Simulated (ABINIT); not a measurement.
HfTc:

```xyz
2
Lattice="3.2700 0.0000 0.0000 0.0000 3.2700 0.0000 0.0000 0.0000 3.2700" Properties=species:S:1:pos:R:3 pbc="T T T"
Hf    0.0000    0.0000    0.0000
Tc    1.6350    1.6350    1.6350
```

```yaml
Program: ABINIT 10.8.3 (patched build)
Task: single point
Functional: PBE
Potentials_or_basis: JTH PAW PBE v2.0
Cutoff: 517 eV
k_mesh: 8 × 8 × 8
Occupations: fermi-dirac, width 0.05 eV
Spin: no spin polarisation
```

On this cell: pressure -1.1 GPa; largest force zero by symmetry; band gap on the k mesh none (metal or under the smearing width).

The same run follows on a disturbed copy (atoms moved at random, drawn with an rms of 0.05 Å):

```
Hf Tc
1.0
     3.27000    0.00000    0.00000
     0.00000    3.27000    0.00000
     0.00000    0.00000    3.27000
Hf Tc
1 1
Direct
  0.99448 0.00564 0.00311
  0.50276 0.50447 0.49722
```

**Question.** What changes?

**Answer.** The energy (extrapolated to zero smearing) moves by +2.1 meV/atom; pressure -1.0 GPa; largest force 0.249 eV/Å; band gap on the k mesh none (metal or under the smearing width).

Forces in eV/Å, atoms in the order of the input:
```
Hf   0.201 -0.029 -0.143
Tc  -0.201  0.029  0.143
```

Run times: of two timed runs behind this (PBE single point; inputs of 2 atoms), the shorter needed 24 s of wall time and the longer 2.8 min, on one thread of Intel Xeon Platinum 8488C (Sapphire Rapids). Launch command: `abinit run.abi > log 2>&1`. The hosts were shared, so the times are rough.
